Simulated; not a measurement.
Input of a run:

File input.yaml:

```yaml
crystal:
  lattice:
    - [1.4262263379, 0.8234321601, 4.611864007]
    - [-1.4262263379, 0.8234321601, 4.611864007]
    - [0.0, -1.6468643202, 4.611864007]
  atoms:
    - { symbol: Au, position: [0.0, 0.0, 0.0] }
    - { symbol: Pd, position: [0.5, 0.5, 0.5] }
hamiltonian:
  xc: pbesol
  pseudopotentials: { kind: paw }
kpoints:
  mp_grid: { grid: [11, 11, 11] }
scf:
  occupations: { method: fermi_dirac, width: 0.05 }
output:
  forces: true
  stress: true
  eigenvalues: true
relax:
  f_tol: 0.01
  max_steps: 40
  cell: { stress_tol: 0.05 }
```

Potentials or basis: built-in PAW.

The run is started by

```bash
$ dft run input.yaml --threads 2 --pin off --max-ram 5632MiB --backend cpu --events-out ev --progress --plain --runs-dir out
```

Task: Predict the relaxed volume.

Result: 15.73 Å³/atom.

Task: Predict the space group after relaxing (to 0.05 Å).

Result: R-3m (No. 166).

Task: What does it give for the relaxed cell?

Result: a = 4.846 Å, b = 4.846 Å, c = 4.846 Å, α = 33.85°, β = 33.85°, γ = 33.85°.

Final structure:
```yaml
crystal:
  lattice:
    - [1.41072, 0.81448, 4.56444]
    - [-1.41072, 0.81448, 4.56444]
    - [0.00000, -1.62896, 4.56444]
  atoms:
    - { symbol: Au, position: [0.00000, 0.00000, 0.00000] }
    - { symbol: Pd, position: [0.50000, 0.50000, 0.50000] }
```

Caveat: the PAW data sets come from PBE, with cores solved anew for the run's functional, which leaves a small shift of forces and pressure. Spin-orbit coupling is left out, which matters for the levels of Au.

Timing: the PBEsol cell relaxation behind this (2 atoms in its input) took 13 s (wall time) on 2 threads of Arm Neoverse V2, with a peak memory of 0.37 GiB. The host was shared, and the program was a development build.
